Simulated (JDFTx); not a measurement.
## AlAs under changes of volume

One of the cells (22.675 Å³/atom); the others are scaled copies at fixed shape and fractional positions:

```
CELL_PARAMETERS angstrom
0.00000 2.83040 2.83040
2.83040 0.00000 2.83040
2.83040 2.83040 0.00000
ATOMIC_POSITIONS crystal
As 0.75000 0.75000 0.75000
Al 0.00000 0.00000 0.00000
```

```yaml
Program: JDFTx 1.7.0 (patched build)
Functional: LDA
Potentials_or_basis: PseudoDojo-SR-LDA-0.4.1-standard with smoothed tails
Cutoff: 1088 eV
Density_cutoff: 8708 eV
k_mesh: 8 × 8 × 8
Occupations: fermi-dirac, width 0.05 eV
Spin: no spin polarisation
```

```csv
volume (Å³/atom),energy over the lowest point (meV/atom),pressure (GPa),gap on the mesh (eV)
21.314,9.79,3.4,1.25
21.768,2.47,1.6,1.29
22.221,0.00,-0.1,1.32
22.675,1.90,-1.5,1.35
23.128,7.74,-2.8,1.38
23.582,?,?,?
24.035,29.63,-5.1,1.39
```

What does the run at 23.582 Å³/atom give?

Energy over the lowest point 17.11 meV/atom; pressure -4.0 GPa; gap on the mesh 1.41 eV.

Worked out: A Birch-Murnaghan fit of order 3 (a polynomial in V^(-2/3)) to the other rows has its minimum at 22.24 Å³/atom with B0 = V·E''(V) = 75 GPa and B' = 4.2. It gives 17.11 meV/atom at 23.582 Å³/atom, against the run's 17.11, and -dE/dV = -3.9 GPa, against -4.0. A parabola through the other rows of the gap, of slope 0.527 eV per unit of ln V there, gives 1.39 eV, against the run's 1.41.

Energies are extrapolated to zero smearing.

A mesh can miss the band edges. Spin-orbit coupling on As is left out.

Cost: 7 timed runs behind this (LDA equation of state; inputs of 2 atoms) took 41 to 44 s of wall time each (median 42 s), on one thread of Intel Xeon 6975P-C (Granite Rapids). Launch command: `jdftx -c 1 -i AlAs.in -o AlAs.out`. The hosts were shared with other jobs, which can slow a run.
